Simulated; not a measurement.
# ⁶⁷Zn fingerprints of the forms of ZnCu₂SiS₄

Method: Kohn–Sham DFT, PBE, plane waves and PAW, scalar-relativistic, 420 eV cutoff. Q(⁶⁷Zn) = 122.0 mb, I = 5/2. The cells come from the Materials Project (computed, not necessarily observed phases), with the atoms as given. Calculated pressures reach 3 GPa in size and forces 0.2 eV/Å in them. Spin–orbit coupling is left out.

Question: Rank the structures by their largest ⁶⁷Zn |C_Q|, smallest first.
A. Pc, 16 atoms in the cell run; Zn site: 4 S at 2.32–2.33 Å
B. Pmn2_1, 16 atoms in the cell run; Zn site: 4 S at 2.31–2.36 Å

Answer: A (3.65 MHz), B (4.34 MHz).

Of two timed runs behind this, the shorter took 66 s of wall time and the longer 2.8 min, on one thread of Arm Neoverse V2 or Intel Xeon 6975P-C (Granite Rapids). Shared hosts; development build.
